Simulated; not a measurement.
Crystal: CaC2.

```
Ca C
1.0
    -1.93430    1.93430    3.20211
     1.93430   -1.93430    3.20211
     1.93430    1.93430   -3.20211
Ca C
1 2
Cartesian
  0.0000 0.0000 0.0000
  0.0000 0.0000 2.5752
  0.0000 0.0000 3.8290
```

The cell comes from a database or a generator and needn't be the stable form of this composition.

Base run:

- Program: an electronic-structure code
- Functional: r2SCAN0 form with a typed share of exact exchange
- Potentials or basis: built-in PAW
- Cutoff: 500 eV (not typed: the program's choice for these potentials)
- k mesh: 6 × 6 × 6
- Occupations: fermi-dirac, width 0.05 eV
- Spin: no spin polarisation

Its results: band gap on the k mesh 1.66 eV, indirect (least direct gap 2.71 eV); pressure -0.4 GPa; largest force 0.141 eV/Å.

Task: After a change of settings the same cell gave: band gap on the k mesh 3.55 eV, indirect (least direct gap 4.72 eV); pressure -1.3 GPa; largest force 0.867 eV/Å. Which change was it?
A. share of exact exchange from 0 to 0.1
B. functional from r2SCAN0 form with a typed share of exact exchange to r2SCAN0; share of exact exchange from 0 to 0.25
C. share of exact exchange from 0 to 0.15
D. share of exact exchange from 0 to 0.35

Result: B.

Caveats: the PAW data sets come from PBE, with cores solved anew for the run's functional, which leaves a small shift of forces and pressure; the thresholds are loose for stress (some runs).

Cost: 6 timed runs behind this (inputs of 3 atoms) needed 1.6 to 34 s of wall time each (median 26 s), on 2 threads of Arm Neoverse V2. For example: r2SCAN0 single point, 27 s. Launch command: `dft run input.yaml --threads 2 --pin off --max-ram 5632MiB --backend cpu --events-out ev --progress --plain --runs-dir out`. The hosts were shared, so the times are rough. The program was a development build.
